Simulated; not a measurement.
# SrO (Fm-3m): notebook

One crystal, SrO, is run at these levels: BLYP+D3(BJ), r2SCAN, PBE+D3(BJ)+ATM; tasks: single point, atomic charges.

Program: an electronic-structure code. These are calculated values, not measurements. Logs are shortened: lines on timing, memory, paths and dates and some standing lists are left out, and cuts for length are marked.

## 1. Starting point

It takes space group Fm-3m (No. 225, cubic). Conventional cell: a = 5.133 Å, b = 5.133 Å, c = 5.133 Å, α = 90.00°, β = 90.00°, γ = 90.00°. Around Sr (site symmetry m-3m) lie 6 O at 2.57 Å. O (site symmetry m-3m) is surrounded by 6 Sr at 2.57 Å.

## 2. Single point, BLYP+D3(BJ) (volume scaled by 0.96)

Contents of run.py:

```python
import json

import ase.io
import numpy as np
import spglib
from ase.calculators.calculator import CalculationFailed, Calculator
from ase.stress import full_3x3_to_voigt_6_stress
from ase.units import GPa

import dft as az

class DftCalculator(Calculator):
    implemented_properties = ["energy", "free_energy", "forces", "stress", "magmom"]

    def calculate(self, atoms, properties, system_changes):
        super().calculate(atoms, properties, system_changes)
        structure = atoms.copy()
        structure.set_constraint()
        structure.set_momenta(None)
        structure.set_masses(None)
        outcome = (
            az.Crystal.from_ase(structure)
            .calculation()
            .basis(xc_grid=2)
            .kpoints(9, 9, 9)
            .functional("blyp", dispersion="d3bj")
            .pseudopotentials(kind="paw")
            .scf(tolerance=2e-10)
            .occupations(method="fermi_dirac", width=0.1)
            .forces()
            .stress()
            .run(threads=2)
        )
        if not outcome.report["converged"]:
            raise CalculationFailed("SCF not converged")
        report = outcome.report
        self.results = {
            "free_energy": report["lagrangian_ev"],
            "energy": report["lagrangian_ev"],
            "forces": np.array(report["forces_ev_ang"]),
            "stress": -GPa * full_3x3_to_voigt_6_stress(report["stress_gpa"]),
            "magmom": report["magnetization_mub"],
        }

np.set_printoptions(precision=5, suppress=True, linewidth=110)
atoms = ase.io.read("SrO.cif")
cell, frac, numbers = spglib.find_primitive((atoms.cell[:], atoms.get_scaled_positions(), atoms.numbers), symprec=1e-5)
atoms = ase.Atoms(numbers, cell=cell, scaled_positions=frac, pbc=True)
atoms.calc = DftCalculator()
print(f"free energy {atoms.get_potential_energy():.6f} eV")
print("forces (eV/A)", atoms.get_forces(), sep="\n")
print("stress (GPa, Voigt, tension positive)", atoms.get_stress() / GPa, sep="\n")
print(f"moment {atoms.get_magnetic_moment():.4f} muB")
```

Contents of SrO.cif:

```cif
data_SrO
_cell_length_a 5.06323204
_cell_length_b 5.06323204
_cell_length_c 5.06323204
_cell_angle_alpha 90.00000000
_cell_angle_beta 90.00000000
_cell_angle_gamma 90.00000000
_space_group_name_H-M_alt 'Fm-3m'
_space_group_name_Hall '-F 4 2 3'
_space_group_IT_number 225
loop_
_space_group_symop_operation_xyz
'x,y,z'
'-x,-y,-z'
'-y,x,z'
'y,-x,-z'
'-x,-y,z'
'x,y,-z'
'y,-x,z'
'-y,x,-z'
'x,-y,-z'
'-x,y,z'
'-y,-x,-z'
'y,x,z'
'-x,y,-z'
'x,-y,z'
'y,x,-z'
'-y,-x,z'
'z,x,y'
'-z,-x,-y'
'z,-y,x'
'-z,y,-x'
'z,-x,-y'
'-z,x,y'
'z,y,-x'
'-z,-y,x'
'-z,x,-y'
'z,-x,y'
'-z,-y,-x'
'z,y,x'
'-z,-x,y'
'z,x,-y'
'-z,y,x'
'z,-y,-x'
'y,z,x'
'-y,-z,-x'
'x,z,-y'
'-x,-z,y'
'-y,z,-x'
'y,-z,x'
'-x,z,y'
'x,-z,-y'
'-y,-z,x'
'y,z,-x'
'-x,-z,-y'
'x,z,y'
'y,-z,-x'
'-y,z,x'
'x,-z,y'
'-x,z,-y'
'x,y+1/2,z+1/2'
'-x,-y+1/2,-z+1/2'
'-y,x+1/2,z+1/2'
'y,-x+1/2,-z+1/2'
[... 63 lines left out ...]
'-z+1/2,y,-x+1/2'
'z+1/2,-x,-y+1/2'
'-z+1/2,x,y+1/2'
'z+1/2,y,-x+1/2'
'-z+1/2,-y,x+1/2'
'-z+1/2,x,-y+1/2'
'z+1/2,-x,y+1/2'
'-z+1/2,-y,-x+1/2'
'z+1/2,y,x+1/2'
'-z+1/2,-x,y+1/2'
'z+1/2,x,-y+1/2'
'-z+1/2,y,x+1/2'
'z+1/2,-y,-x+1/2'
'y+1/2,z,x+1/2'
'-y+1/2,-z,-x+1/2'
'x+1/2,z,-y+1/2'
'-x+1/2,-z,y+1/2'
'-y+1/2,z,-x+1/2'
'y+1/2,-z,x+1/2'
'-x+1/2,z,y+1/2'
'x+1/2,-z,-y+1/2'
'-y+1/2,-z,x+1/2'
'y+1/2,z,-x+1/2'
'-x+1/2,-z,-y+1/2'
'x+1/2,z,y+1/2'
'y+1/2,-z,-x+1/2'
'-y+1/2,z,x+1/2'
'x+1/2,-z,y+1/2'
'-x+1/2,z,-y+1/2'
'x+1/2,y+1/2,z'
'-x+1/2,-y+1/2,-z'
'-y+1/2,x+1/2,z'
'y+1/2,-x+1/2,-z'
'-x+1/2,-y+1/2,z'
'x+1/2,y+1/2,-z'
'y+1/2,-x+1/2,z'
'-y+1/2,x+1/2,-z'
'x+1/2,-y+1/2,-z'
'-x+1/2,y+1/2,z'
'-y+1/2,-x+1/2,-z'
'y+1/2,x+1/2,z'
'-x+1/2,y+1/2,-z'
'x+1/2,-y+1/2,z'
'y+1/2,x+1/2,-z'
'-y+1/2,-x+1/2,z'
'z+1/2,x+1/2,y'
'-z+1/2,-x+1/2,-y'
'z+1/2,-y+1/2,x'
'-z+1/2,y+1/2,-x'
'z+1/2,-x+1/2,-y'
'-z+1/2,x+1/2,y'
'z+1/2,y+1/2,-x'
'-z+1/2,-y+1/2,x'
'-z+1/2,x+1/2,-y'
'z+1/2,-x+1/2,y'
'-z+1/2,-y+1/2,-x'
'z+1/2,y+1/2,x'
'-z+1/2,-x+1/2,y'
'z+1/2,x+1/2,-y'
'-z+1/2,y+1/2,x'
'z+1/2,-y+1/2,-x'
'y+1/2,z+1/2,x'
'-y+1/2,-z+1/2,-x'
'x+1/2,z+1/2,-y'
'-x+1/2,-z+1/2,y'
'-y+1/2,z+1/2,-x'
'y+1/2,-z+1/2,x'
'-x+1/2,z+1/2,y'
'x+1/2,-z+1/2,-y'
'-y+1/2,-z+1/2,x'
'y+1/2,z+1/2,-x'
'-x+1/2,-z+1/2,-y'
'x+1/2,z+1/2,y'
'y+1/2,-z+1/2,-x'
'-y+1/2,z+1/2,x'
'x+1/2,-z+1/2,y'
'-x+1/2,z+1/2,-y'
loop_
_atom_site_label
_atom_site_type_symbol
_atom_site_symmetry_multiplicity
_atom_site_Wyckoff_symbol
_atom_site_fract_x
_atom_site_fract_y
_atom_site_fract_z
_atom_site_occupancy
Sr1 Sr 4 b 0.5000000000 0.0000000000 0.0000000000 1
O1 O 4 a 0.0000000000 0.0000000000 0.0000000000 1
```

Potentials or basis: built-in PAW.

Run with:

```console
python run.py
```

Log:

```text
DeckWarning: basis.ecutwfc = 420 eV, auto-derived from the records' recommended cutoffs: set by Sr (normal level)
PlacementWarning: RAYON_NUM_THREADS=2 ignored (pool sized by the plan → 2); use plan(threads=…)
free energy -4130.390141 eV
forces (eV/A)
[[-0. -0. -0.]
 [-0.  0. -0.]]
stress (GPa, Voigt, tension positive)
[-4.69369 -4.69369 -4.69369 -0.       0.      -0.     ]
moment 0.0000 muB
```

engine_input.yaml:

```text
crystal:
  lattice:
    - [0.0, 2.53161602, 2.53161602]
    - [2.53161602, 0.0, 2.53161602]
    - [2.53161602, 2.53161602, 0.0]
  atoms:
    - { symbol: Sr, position: [0.5, 0.5, 0.5] }
    - { symbol: O, position: [0.0, 0.0, 0.0] }
basis:
  xc_grid: 2
kpoints:
  mp_grid:
    grid: [9, 9, 9]
hamiltonian:
  xc: blyp
  dispersion: d3bj
  pseudopotentials:
    kind: paw
scf:
  convergence:
    dr2_threshold: 2.0e-10
  occupations:
    method: fermi_dirac
    width: 0.1
output:
  forces: true
  stress: true
```

Wall time 1.4 s (2 threads of Arm Neoverse V1, shared host); peak memory 0.4 GiB.

What came out:

| Property | Result |
| --- | --- |
| Free energy | -4130.3901 eV |
| Pressure | 4.7 GPa |
| Band gap on the k mesh | 3.49 eV |

Caveat: the potentials were made for another functional, which shifts forces and pressure; odd divisions of the mesh miss points on the zone boundary, where band edges often lie, so the gap on the mesh can be too wide; the pressure holds a Pulay correction of +0.5 GPa for the finite cutoff. A k mesh can miss the band edges.

## 3. Single point, BLYP+D3(BJ) (volume scaled by 0.96)

Contents of input.yaml:

```yaml
crystal:
  lattice:
    - [0.0, 2.53161602, 2.53161602]
    - [2.53161602, 0.0, 2.53161602]
    - [2.53161602, 2.53161602, 0.0]
  atoms:
    - { symbol: Sr, position: [0.5, 0.5, 0.5] }
    - { symbol: O, position: [0.0, 0.0, 0.0] }
hamiltonian:
  xc: blyp
  pseudopotentials: { kind: paw }
  dispersion: d3bj
kpoints:
  mp_grid: { grid: [9, 9, 9] }
scf:
  occupations: { method: fermi_dirac, width: 0.1 }
output:
  forces: true
  stress: true
  eigenvalues: true
  write_density: true
  write_potential: true
  elf: true
  volumetric_format: npy
```

Potentials or basis: built-in PAW.

Run with:

```console
dft run input.yaml --threads 2 --pin off --max-ram 5120MiB --backend cpu --events-out ev --progress --plain --runs-dir out
```

Log:

```text
Warning: RAYON_NUM_THREADS=2 ignored (pool sized by the plan → 2); use --threads N
Engine: dft, aarch64-unknown-linux-gnu
Pseudopotentials: kind: paw
Pseudopotential: Sr, paw, valence charge 10, recommended cutoff 420 eV (normal), Sr.paw
Pseudopotential: O, paw, valence charge 6, recommended cutoff 420 eV (normal), O.paw
Functional definition: BLYP
  parameter beta = 0.0042
  parameter a = 0.04918
  parameter b = 0.132
  parameter c = 0.2533
  parameter d = 0.349
  exchange = b88_x(beta = beta)
  correlation = lyp_c(a = a, b = b, c = c, d = d)
Crystal: 2 atoms, lattice volume = 32.451 Å³
Basis set: ecut = 420 eV, 609 PW (Γ), exchange–correlation on 48×48×48 points (8 copies of the dense FFT grid, shifted against one another)
Bands: 12, of which v1, the nominal top of the filled ones, is band 8 counted from 1 (7 counted from 0)
Symmetry: 48 space group operations
Space group: Fm-3m (ITA 225), of the structure as read, at distance tolerance 3.2e-5 Å
k-points: 35 of 729
Non-local potential: Sr, projectors of the file, l = 0: 3, l = 1: 2, l = 2: 2
Non-local potential: O, projectors of the file, l = 0: 2, l = 1: 2, l = 2: 1
PAW form: soft (Blöchl's): semilocal exchange-correlation on the pseudo side does not see the compensation charge
PAW frozen core: Sr, regenerated for the run's functional, and the local potential with it (the file was generated under x = pbe(κ = 0.804, μ = 0.2195149727645171), c = pbe(β = 0.06672455060314922))
PAW frozen core: O, regenerated for the run's functional, and the local potential with it (the file was generated under x = pbe(κ = 0.804, μ = 0.2195149727645171), c = pbe(β = 0.06672455060314922))
PAW one-centre angular grid: Sr, 110 points (default); XC on 64 Gauss nodes
PAW one-centre angular grid: O, 110 points (default); XC on 64 Gauss nodes
Initial density: superposition of atomic densities (neutral atoms: chi_scale 0, normalization atom), corrected by the library's trained network
Initial wavefunctions: pseudopotential atomic-orbital guess
Functional: x = b88, c = lyp
SCF iter   1: F=—  HF=-4130.407927 eV  |F-HF|=—  |Δ(HF+E_count)|=         —  Δρ=1.76e-2  dr2=8.07e-2  ethr=1.77e-3  ⟨swp⟩=7.7  Hψ=3267  notcnv=0
preconditioner: auto → none  [insulator: Δε(μ)=3.738 eV  Ē_g=16.567 eV  σ=0.100 eV  W_gap=1.00  n_scr=8 (ndim 8)  ℏωp=24.4 eV  f_vac=0.000  D(μ)=0.00/eV (n_scr^D=0)  ε∞_Penn≈3.2]
SCF iter   2: F=—  HF=-4130.390142 eV  |F-HF|=—  |Δ(HF+E_count)|=   1.78e-2  Δρ=1.56e-3  dr2=6.27e-4  ethr=5.04e-4  ⟨swp⟩=2.3  Hψ=864  notcnv=0
SCF iter   3: F=—  HF=-4130.390154 eV  |F-HF|=—  |Δ(HF+E_count)|=   1.23e-5  Δρ=4.97e-4  dr2=5.68e-5  ethr=3.92e-6  ⟨swp⟩=2.7  Hψ=721  notcnv=0
SCF iter   4: F=—  HF=-4130.390139 eV  |F-HF|=—  |Δ(HF+E_count)|=   1.59e-5  Δρ=1.08e-4  dr2=2.06e-6  ethr=3.55e-7  ⟨swp⟩=2.5  Hψ=663  notcnv=0
iter 5 did not close the SCF: its close was put off for the readings that it lacked (scf_convergence_deferred on its scf_iter line)
SCF iter   5: F=-4130.390141 eV  HF=-4130.390141 eV  |F-HF|=9.03e-9  |Δ(HF+E_count)|=   2.62e-6  Δρ=6.62e-6  dr2=5.59e-9  ethr=1.29e-8  ⟨swp⟩=2.6  Hψ=669  notcnv=0
SCF iter   6: F=-4130.390141 eV  HF=-4130.390141 eV  |F-HF|=4.55e-11  |Δ(HF+E_count)|=   1.17e-8  Δρ=8.62e-7  dr2=1.76e-10  ethr=3.50e-11  ⟨swp⟩=6.7  Hψ=2746  notcnv=0
SCF 1 converged in 6 iterations: F = -4130.390141 eV  dr2 = 1.76e-10
SCF converged after 6 iterations
Free energy (F): -4130.390141 eV
Harris-Foulkes:  -4130.390141 eV  (|F-HF|=4.55e-11)
Internal energy: -4130.390141 eV  (E = F + TS)
E sigma→0 (E₀):  -4130.390141 eV
Fermi energy:    10.661905 eV
--- Per-component energies (eV) ---
  E_band       = -43.181468
  E_kinetic    = 426.110182
  E_local      = -846.750273  (includes V_loc(G=0)·N_el)
  E_nonlocal   = 252.678477
  E_hartree    = 229.205649
  E_xc         = -247.783592
  E_vxc        = -256.049768  (∫ρ·V_xc dr)
  E_paw        = -2870.086103  (= ΣΔE_a)
  E_vpaw       = -77.583891  (= ΣTr[D̂ρ^β])
  E_aug_tail   = 0.002509  (compensation charges beyond the density's cutoff)
  E_ewald      = -1072.613778
  E_disp       = -1.230830  (pairwise vdW)
  E_core_change = 0.077617  (= ΣΔE_core)
  E_smearing   = -0.000000  (= −TS)
  E_closure    = 0.000000  (closes the sum)
  Σ components = -4130.390141   (vs F -4130.390141, Δ=0.00e0)
--- Forces (eV/Å), atoms counted from 1 ---
  atom   1  Sr     0.00000000    -0.00000000    -0.00000000
  atom   2  O     -0.00000000     0.00000000    -0.00000000
  max |Σ_I F_I| component: 1.37e-29 eV/Å
--- Stress (GPa, compression-positive) ---
        4.693686       0.000000      -0.000000
        0.000000       4.693686       0.000000
        0.000000       0.000000       4.693686
  P = ⅓ Tr σ = 4.6937 GPa (46.937 kbar)
--- Band table (eV; the first three rows and the last of 35) ---
  k-point 0: bands = ["-23.4419", "-6.2308", "-4.9982", "-4.9982", "-4.9982", "8.8074", "8.8074", "8.8074", "13.3855", "15.1967", "15.1967", "15.1967"]
  k-point 1: bands = ["-23.4228", "-6.5526", "-5.0088", "-5.0088", "-4.7220", "8.4498", "8.6408", "8.6408", "13.9463", "15.0862", "15.4464", "15.4464"]
  k-point 2: bands = ["-23.3740", "-7.1071", "-5.0353", "-5.0353", "-4.2833", "7.7257", "8.2591", "8.2591", "15.0129", "15.2756", "16.1435", "16.1435"]
  k-point 34: bands = ["-23.2288", "-7.0519", "-5.6993", "-5.6902", "-4.3912", "7.6407", "8.3481", "8.4755", "14.6272", "15.7014", "17.9140", "19.9989"]
```

v_z.tsv:

```text
# z_ang	v_es[eV]	v_tot[eV]
# format = dft-planar-average/11
# xc	blyp
# density_cutoff_ev	1680
# datasets	Sr=:simpson_from_first_knot:soft:shift=-290822	O=:simpson_from_first_knot:soft:shift=-70409
# lattice	0.000000000	2.531616020	2.531616020
# lattice	2.531616020	0.000000000	2.531616020
# lattice	2.531616020	2.531616020	0.000000000
# sites	2
# site	38	2.531616020	2.531616020	2.531616020
# site	8	0.000000000	0.000000000	0.000000000
0.000000	6.523017e0	-3.148712e0
0.149177	6.676705e0	-2.966700e0
0.298354	7.049926e0	-2.521049e0
0.447531	7.456460e0	-2.017913e0
0.596708	7.747869e0	-1.637487e0
0.745885	7.672524e0	-1.688919e0
[... 16 lines left out ...]
3.281892	7.049926e0	-2.521049e0
3.431069	6.676705e0	-2.966700e0
```

Run time: 0.75 s. Hardware: 2 threads of Arm Neoverse V1, shared host; peak memory 0.31 GiB.

What came out:

| Property | Result |
| --- | --- |
| Free energy | -4130.3901 eV |
| Pressure | 4.7 GPa |
| Band gap on the k mesh | 3.49 eV, indirect (least direct gap 3.54 eV) |

Levels at points of the mesh, in eV from the valence-band top:
| k point | band 6 | band 7 | band 8 | band 9 | band 10 | band 11 |
| --- | --- | --- | --- | --- | --- | --- |
| (0.00, 0.00, 0.00) | 0.00 | 0.00 | 0.00 | 4.58 | 6.39 | 6.39 |

Caveat: odd divisions of the mesh miss points on the zone boundary, where band edges often lie, so the gap on the mesh can be too wide; the pressure holds a Pulay correction of +0.5 GPa for the finite cutoff; the PAW data sets come from PBE, with cores solved anew for the run's functional, which leaves a small shift of forces and pressure. A k mesh can miss the band edges.

(Continued in part 2 of 2.)
